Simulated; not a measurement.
# 17O NMR of the central transition in WO3

Cell: a computed structure from the Materials Project (it need not be an observed phase).

```cif
data_WO3
_symmetry_space_group_name_H-M 'P2_1/c'
_symmetry_Int_Tables_number 14
_cell_length_a 5.3058
_cell_length_b 5.2073
_cell_length_c 7.6932
_cell_angle_alpha 90.000
_cell_angle_beta 91.502
_cell_angle_gamma 90.000
loop_
_atom_site_label
_atom_site_type_symbol
_atom_site_symmetry_multiplicity
_atom_site_Wyckoff_symbol
_atom_site_fract_x
_atom_site_fract_y
_atom_site_fract_z
W W 4 e 0.7458 0.2683 0.7168
O5 O 4 e 0.4593 0.0346 0.2160
O6 O 4 e 0.2517 0.6829 0.0061
O8 O 4 e 0.0332 0.0373 0.7838
```

One atom of each set is listed.

Computed with an electronic-structure code: DFT, PBE, plane waves and PAW, scalar-relativistic, 420 eV cutoff, Γ-centred 4×5×3 k-points, Fermi–Dirac smearing 0.02 eV.

17O has I = 5/2 and Q = -25.58 mb (Pyykkö 2018); at 9.4 T its Larmor frequency is ν₀ = 54.3 MHz. Only the quadrupole interaction is simulated: positions count from each site's isotropic chemical shift, and J coupling is left out, as are shift anisotropy and dipolar coupling, which fast spinning averages.

**Question.** Simulate the second-order pattern (fast magic-angle spinning, Gaussian broadening 0.08 kHz) of site O5 (2 W at 1.83–1.99 Å, angle 154°).

**Answer.** The calculation gives C_Q = -2.66 MHz and η = 0.10, so ν_Q = 0.399 MHz and the centre of gravity lies at -14.5 ppm (-0.786 kHz).

| offset (kHz) | height |
| --- | --- |
| -2.044 | 0 |
| -1.982 | 2 |
| -1.920 | 5 |
| -1.858 | 6 |
| -1.796 | 6 |
| -1.734 | 7 |
| -1.672 | 7 |
| -1.610 | 7 |
| -1.548 | 7 |
| -1.486 | 8 |
| -1.424 | 8 |
| -1.362 | 9 |
| -1.300 | 23 |
| -1.238 | 64 |
| -1.176 | 87 |
| -1.114 | 69 |
| -1.052 | 56 |
| -0.990 | 50 |
| -0.928 | 47 |
| -0.866 | 46 |
| -0.804 | 46 |
| -0.742 | 46 |
| -0.680 | 47 |
| -0.618 | 50 |
| -0.556 | 53 |
| -0.494 | 59 |
| -0.432 | 71 |
| -0.370 | 97 |
| -0.308 | 100 |
| -0.246 | 56 |
| -0.184 | 10 |
| -0.122 | 0 |

Without spin–orbit coupling the gradients at and beside W can be off by some per cent, at some sites by more.

Timing: a run of the calculation behind this (16 atoms in its input) needed 23 s on one thread of Intel Xeon Platinum 8488C (Sapphire Rapids). Launch command: `dft run input.yaml --threads 1 --pin off --max-ram 2560MiB --backend cpu --events-out ev --progress --plain --runs-dir out`. The host was shared with other jobs. The program was a development build.
